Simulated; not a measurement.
TiHgO3:

```
Hg Ti O
1.0
     3.92131    0.00000    0.00000
     0.00000    3.92131    0.00000
     0.00000    0.00000    3.92131
Hg Ti O
1 1 3
Cartesian
  0.0000 0.0000 0.0000
  1.9607 1.9607 1.9607
  0.0000 1.9607 1.9607
  1.9607 0.0000 1.9607
  1.9607 1.9607 0.0000
```

The cell comes from a database or a generator and needn't be the stable form of this composition.

```yaml
Program: an electronic-structure code
Task: relaxation of cell and atoms
Functional: PBEsol
Potentials_or_basis: built-in PAW
Cutoff: "420 eV (not typed: the program's choice for these potentials)"
k_mesh: 5 × 5 × 5
Occupations: fermi-dirac, width 0.05 eV
Spin: no spin polarisation
```

At the start: volume 12.06 Å³/atom.

Question: Where does the relaxation end?

Answer: It ends after 7 steps and the volume is 11.52 Å³/atom (-4.5 %); space group Pm-3m (No. 221, to 0.05 Å).

The path:
```tsv
step	energy change (eV)	largest force (eV/Å)	volume (Å³)
1	0.0000	0.0000	60.30
2	-0.0770	0.0000	57.87
3	-0.0783	0.0000	57.67
4	-0.0782	0.0000	57.68
5	-0.0696	0.0000	57.68
6	-0.0700	0.0000	57.61
7	-0.0697	0.0000	57.61
```

Final structure:
```
CELL_PARAMETERS angstrom
3.86207 0.00000 0.00000
0.00000 3.86207 0.00000
0.00000 0.00000 3.86207
ATOMIC_POSITIONS crystal
Hg 0.00000 0.00000 0.00000
Ti 0.50000 0.50000 0.50000
O 0.00000 0.50000 0.50000
O 0.50000 0.00000 0.50000
O 0.50000 0.50000 0.00000
```

Caveat: the plane-wave basis is chosen anew once the cell has moved, so the energies of steps on either side of that aren't comparable; the pressure holds a Pulay correction of +0.7 GPa for the finite cutoff; the PAW data sets come from PBE, with cores solved anew for the run's functional, which leaves a small shift of forces and pressure.

Run time: the PBEsol cell relaxation behind this (5 atoms in its input) took 6.2 s on 2 threads of Arm Neoverse V1, with a peak memory of 0.4 GiB. Launch command: `dft run input.yaml --threads 2 --pin off --max-ram 5632MiB --backend cpu --events-out ev --progress --plain --runs-dir out`. The host was shared, and the program was a development build.
